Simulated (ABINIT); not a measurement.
Set up this calculation in ABINIT 10.8.3 (patched build), as the native input.

```
Task                : equation of state
Functional          : PBEsol
Potentials or basis : PseudoDojo NC SR PBEsol v0.4 stringent
Cutoff              : 1306 eV
k mesh              : 11 × 11 × 11
Occupations         : fermi-dirac, width 0.05 eV
Spin                : no spin polarisation
```

Crystal: Li.

```
Li
1.0
    -1.75465    1.75465    1.75465
     1.75465   -1.75465    1.75465
     1.75465    1.75465   -1.75465
Li
1
Direct
  0.00000 0.00000 0.00000
```

The input as run:

run.abi

```
ndtset 7
getwfk -1
scalecart1 3*0.9795861087
scalecart2 3*0.9864848297
scalecart3 3*0.9932883884
scalecart4 3*1.0000000000
scalecart5 3*1.0066227096
scalecart6 3*1.0131594038
scalecart7 3*1.0196128224

pp_dirpath "./"
pseudos "Li.upf"

acell 3.0391429495 3.0391429495 3.0391429495 Angstrom
rprim
    -0.5773502692     0.5773502692     0.5773502692
     0.5773502692    -0.5773502692     0.5773502692
     0.5773502692     0.5773502692    -0.5773502692
ntypat 1
znucl 3
natom 1
typat 1
xred
     0.0000000000     0.0000000000     0.0000000000

ecut 1306.146540 eV

kptopt 1
ngkpt 11 11 11
nshiftk 1
shiftk 0.0 0.0 0.0

ixc -116133

nband 6
occopt 3
tsmear 0.05 eV

nstep 100
tolvrs 1.0e-10

iomode 3
prtwf 1
prtden 0
prteig 0
prtebands 0
```

Potentials or basis: PseudoDojo NC SR PBEsol v0.4 stringent.

Launch:

```sh
$ abinit run.abi > log 2>&1
```

It gave:

```
Equilibrium volume : 20.23 Å³/atom (rough: see the caveat)
Bulk modulus       : 13.7 GPa (rough)
```

Caveat: pressures at fixed basis lie under the slope of the energies; the minimum lies near or beyond the end of the volumes run.

Wall time 62 s on 1 thread of Arm Neoverse V2, with other jobs on the host, peak memory 0.12 GiB.
